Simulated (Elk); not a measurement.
# YN: band gap and smallest direct gap on path against volume per atom

All-electron APW+lo DFT of a crystal at fixed atoms; Kohn-Sham levels at symmetry points; band -1 is the highest filled and +1 the lowest empty one at that point, spin up along a +z start moment, with the sphere and l that carry most of the state. The results are calculated, by Elk 11.2.3 patched.

Cell of the first row (space group F-43m, No. 216):
```
CELL_PARAMETERS angstrom
0.00000 2.59390 2.59390
2.59390 0.00000 2.59390
2.59390 2.59390 0.00000
ATOMIC_POSITIONS crystal
Y 0.00000 0.00000 0.00000
N 0.25000 0.25000 0.25000
```

Settings of every row: method all-electron APW+lo; functional PBE; relativity scalar; k mesh 9x9x9; filling fermi-dirac; smearing width 0.0272 eV; radius times cutoff 8; density cutoff 16 1/bohr; wave l max 10; potential l max 7; inner l max 3; radial mesh scale 2; empty states per atom 8; radial step 4; loop limit 120; point nuclei yes; added local orbitals none.

Atom:
| element | start moment (sign of the seed field) | sphere radius (Å) |
| --- | --- | --- |
| Y | 0 | 1.2436 |
| N | 0 | 0.8626 |

Limits: semilocal functionals tend to give too small a gap; the cell comes from a prototype or a list of computed structures and needn't be the stable phase.

| row | volume per atom (Å³) | band gap (eV) | smallest direct gap on path (eV) |
| --- | --- | --- | --- |
| 1 | 17.453 | 2.208 | 2.254 |
| 2 | 17.825 | 2.153 | 2.239 |
| 3 | 18.196 | 2.098 | 2.226 |
| 4 | 18.382 | 2.071 | 2.219 |
| 5 | 18.567 | 2.045 | 2.213 |
| 6 | 18.753 | 2.019 | 2.207 |
| 7 | 18.939 | 1.993 | 2.202 |
| 8 | 19.31 | ? | ? |
| 9 | 19.681 | 1.893 | 2.179 |

Question: what band gap and smallest direct gap on path should row 8 give?

Worked fit of band gap. Take t = volume per atom − 18, in Å³. The shown rows have t = -0.547, -0.175, 0.196, 0.382, 0.567, 0.753, 0.939, 1.681. Least squares give band gap = 2.1267 − 0.1466 × t + 0.00451 × t² eV; a straight line predicts inner rows, each left out in turn, worse (root mean square 0.0019 against 0.00035 eV). The rows lie off it by 0.000, 0.001, 0.000, 0.000, 0.000, 0.000, 0.000, 0.000. The withheld row has t = 1.31, so the fit gives 2.1267 − 0.1466 × (1.31) + 0.00451 × (1.31)² = 1.942 eV.

The calculation gave 1.943 eV. The fit lies 0.001 eV (0.32 % of the column's range) below it, one unit of the last digit.

Worked fit of smallest direct gap on path. Take t = volume per atom − 18, in Å³. The shown rows have t = -0.547, -0.175, 0.196, 0.382, 0.567, 0.753, 0.939, 1.681. Least squares give smallest direct gap on path = 2.233 − 0.0364 × t + 0.00265 × t² eV; a straight line predicts inner rows, each left out in turn, worse (root mean square 0.0011 against 0.00057 eV). The rows lie off it by 0.000, 0.000, 0.000, 0.000, 0.000, 0.000, 0.001, 0.000. The withheld row has t = 1.31, so the fit gives 2.233 − 0.0364 × (1.31) + 0.00265 × (1.31)² = 2.190 eV.

The calculation gave 2.19 eV. The fit meets it to the printed digit.

Cost: 9 timed runs behind this (inputs of 2 atoms) took 48 s to 2.5 min of wall time each (median 1.7 min), on one thread of Arm Neoverse N1 or Intel Xeon Platinum 8488C (Sapphire Rapids). Launch command: `OMP_NUM_THREADS=1 elk`. The hosts were shared, so the times are rough.
